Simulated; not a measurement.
Crystal: SnSe.

```
CELL_PARAMETERS angstrom
11.42000 0.00000 0.00000
0.00000 4.19000 0.00000
0.00000 0.00000 4.46000
ATOMIC_POSITIONS crystal
Sn 0.87700 0.75000 0.90900
Sn 0.62300 0.25000 0.40900
Sn 0.37700 0.75000 0.59100
Sn 0.12300 0.25000 0.09100
Se 0.64300 0.75000 0.98400
Se 0.85700 0.25000 0.48400
Se 0.14300 0.75000 0.51600
Se 0.35700 0.25000 0.01600
```

```yaml
Program: an electronic-structure code
Task: relaxation of cell and atoms
Functional: RPBE
Dispersion: D3(BJ)
Potentials_or_basis: built-in PAW
Cutoff: "420 eV (not typed: the program's choice for these potentials)"
k_mesh: 3 × 6 × 6
Occupations: fermi-dirac, width 0.05 eV
Spin: no spin polarisation
```

At the start: volume 26.68 Å³/atom.

Task: How do energy, volume and symmetry change on relaxing?

Result: It ends after 9 steps and the volume is 20.52 Å³/atom (-23.1 %); space group Cmcm (No. 63, to 0.05 Å).

Step by step:
```
step  energy change (eV)  largest force (eV/Å)  volume (Å³)
   1              0.0000                0.3499       213.41
   2             -1.6122                0.6639       186.49
   3             -2.2750                0.5991       162.66
   4             -2.4146                0.3509       165.14
   5             -2.4501                0.1924       164.48
   6             -2.4835                0.0227       164.49
   7             -2.4843                0.0427       164.28
   8             -2.4854                0.0020       164.13
   9             -2.4770                0.0026       164.13
```

Final structure:
```cif
data_structure
_symmetry_space_group_name_H-M 'P 1'
_symmetry_Int_Tables_number 1
_cell_length_a 10.5232
_cell_length_b 3.9331
_cell_length_c 3.9656
_cell_angle_alpha 90.000
_cell_angle_beta 90.000
_cell_angle_gamma 90.000
_cell_volume 164.13
loop_
_atom_site_label
_atom_site_type_symbol
_atom_site_fract_x
_atom_site_fract_y
_atom_site_fract_z
_atom_site_occupancy
Sn1 Sn 0.88727 0.75000 0.00030 1
Sn2 Sn 0.61273 0.25000 0.50030 1
Sn3 Sn 0.38727 0.75000 0.49970 1
Sn4 Sn 0.11273 0.25000 0.99970 1
Se1 Se 0.63316 0.75000 0.00018 1
Se2 Se 0.86684 0.25000 0.50018 1
Se3 Se 0.13316 0.75000 0.49982 1
Se4 Se 0.36684 0.25000 0.99982 1
```

Caveat: the volume moved by over 15 %; the plane-wave basis is chosen anew once the cell has moved, so the energies of steps on either side of that aren't comparable; the volume moved by -23 % from the deposited cell, more than functionals usually miss; pairwise dispersion overbinds metals, which lowers pressure and volume; the PAW data sets come from PBE, with cores solved anew for the run's functional, which leaves a small shift of forces and pressure.

Time and hardware: the RPBE+D3(BJ) cell relaxation behind this (8 atoms in its input) took 89 s of wall time on 4 threads of Intel Xeon at 2.7 GHz, with a peak memory of 0.95 GiB. Launch command: `dft run input.yaml --threads 4 --pin off --max-ram 11264MiB --backend cpu --events-out ev --progress --plain --runs-dir out`. The host was shared, and the program was a development build.
